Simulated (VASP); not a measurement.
Wanted: the native input for a VASP 6.6.1 run.

```yaml
Task: band structure
Functional: PBEsol
Potentials_or_basis: VASP PAW PBE potentials, release 64 (Te, Pd)
Cutoff: 520 eV
k_mesh: 9 × 9 × 6
Occupations: gaussian, width 0.02 eV
Spin: non-collinear spin, zero start, spin-orbit coupling
Starting_moments: "[[0.0, 0.0, 0.0], [0.0, 0.0, 0.0], [0.0, 0.0, 0.0]] μB"
Further_INCAR_settings: ALGO = Normal; EDIFF = 1e-07
```

The structure of Te2Pd lies in POSCAR:

```
Te2Pd
1.0
    4.0420000000      0.0000000000      0.0000000000
   -2.0210000000      3.5004746800      0.0000000000
    0.0000000000      0.0000000000      5.1420000000
Te Pd
2 1
Direct
    0.3333333300      0.6666666700      0.2500000000
    0.6666666700      0.3333333300      0.7500000000
    0.0000000000      0.0000000000      0.0000000000
```

One way to write it, as run:

INCAR

```
SYSTEM = Te2Pd
PREC = Accurate
ENCUT = 520
EDIFF = 1E-7
ISMEAR = 0
SIGMA = 0.02
LREAL = .False.
LASPH = .True.
NELM = 80
ALGO = Normal
ISIF = 2
LWAVE = .False.
LCHARG = .False.
LNONCOLLINEAR = .True.
MAGMOM = 0 0 0 0 0 0 0 0 0
LORBIT = 11
LSORBIT = .True.
GGA_COMPAT = .False.
LMAXMIX = 4
GGA = PS
```

KPOINTS

```
regular mesh
0
Gamma
  9 9 6
  0 0 0
```

KPOINTS_OPT

```
path GMKGALHA,LM,KH
10
line-mode
reciprocal
 0.0000000000  0.0000000000  0.0000000000  G
 0.5000000000  0.0000000000  0.0000000000  M

 0.5000000000  0.0000000000  0.0000000000  M
 0.3333333333  0.3333333333  0.0000000000  K

 0.3333333333  0.3333333333  0.0000000000  K
 0.0000000000  0.0000000000  0.0000000000  G

 0.0000000000  0.0000000000  0.0000000000  G
 0.0000000000  0.0000000000  0.5000000000  A

 0.0000000000  0.0000000000  0.5000000000  A
 0.5000000000  0.0000000000  0.5000000000  L

 0.5000000000  0.0000000000  0.5000000000  L
 0.3333333333  0.3333333333  0.5000000000  H

 0.3333333333  0.3333333333  0.5000000000  H
 0.0000000000  0.0000000000  0.5000000000  A

 0.5000000000  0.0000000000  0.5000000000  L
 0.5000000000  0.0000000000  0.0000000000  M

 0.3333333333  0.3333333333  0.0000000000  K
 0.3333333333  0.3333333333  0.5000000000  H
```

Potentials or basis: VASP PAW PBE potentials, release 64 (Te, Pd).

Command:

```sh
$ cat potpaw_PBE.64/Te/POTCAR potpaw_PBE.64/Pd/POTCAR > POTCAR
$ mpirun -np 1 vasp_ncl > vasp.out
```

It gave:

```yaml
Pressure: 2.0 GPa
Largest_force: 0.711 eV/Å
Net_moment: 0.00 μB per cell
Valence_electrons_inside_the_program's_atomic_spheres: Te 3.32; Pd 9.65
```

Caveat: the PAW data sets were made with another functional, which shifts forces and pressure a little; the cell's inner coordinates are idealised or old, which leaves forces on the atoms.

It took 9.9 min on 1 thread of AMD EPYC 7R13 Processor (Zen 3) (shared host), peak memory 0.5 GiB.
